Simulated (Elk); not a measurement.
An Elk run on CeZn with settings drawn from a wide range, so not all are converged; totals and levels move with the basis, and no second program has checked them. Computed with Elk 11.2.3 with local patches, DFT, Wu-Cohen GGA, all-electron APW+lo, Dirac cores, scalar-relativistic bands. Elk's input is in atomic units.

Command: `OMP_NUM_THREADS=1 elk`

```
tasks
  0
  110
  115
  15
  21

xctype
  26

rgkmax
  8

gmaxvr
  18

lmaxapw
  8

lmaxo
  7

lmaxi
  2

nrmtscf
  2.5

nempty
  12

epspot
  1e-06

epsengy
  0.0001

maxscl
  60

swidth
  0.008

stype
  3

lradstp
  4

mixtype
  3

hmaxvr
  4

reducebf
  0.5

spinpol
  .true.

tforce
  .true.

spincore
  .true.

sppath
  './'

avec
  7.08399703709 0.00000000000 0.00000000000
  0.00000000000 7.08399703709 0.00000000000
  0.00000000000 0.00000000000 7.08399703709

atoms
  2
  'Ce.in'
  1
  0.500000000000 0.500000000000 0.500000000000   0.000 0.000 -0.500
  'Zn.in'
  1
  0.000000000000 0.000000000000 0.000000000000   0.000 0.000 0.000

ngridk
  7 7 7

plot1d
  8 30
  0.0000000000 0.0000000000 0.0000000000
  0.0000000000 0.5000000000 0.0000000000
  0.5000000000 0.5000000000 0.0000000000
  0.0000000000 0.0000000000 0.0000000000
  0.5000000000 0.5000000000 0.5000000000
  0.0000000000 0.5000000000 0.0000000000
  0.5000000000 0.5000000000 0.5000000000
  0.5000000000 0.5000000000 0.0000000000
```

Muffin-tin radii in the species files: Zn 2.16, Ce 2.52 bohr.

The geometry is COD entry 9008826, unchecked; take it as a test cell. The listed cell was then made from it by scaling, straining or moving an atom.

Problem. What does the run give?

Solution. It refused before any iteration.
```
Error(init0): requested spin-polarised run with spin-unpolarised
 exchange-correlation functional
```

The Elk run behind this (2 atoms in its input) lasted 0.02 s of wall time on one thread (processor not recorded).
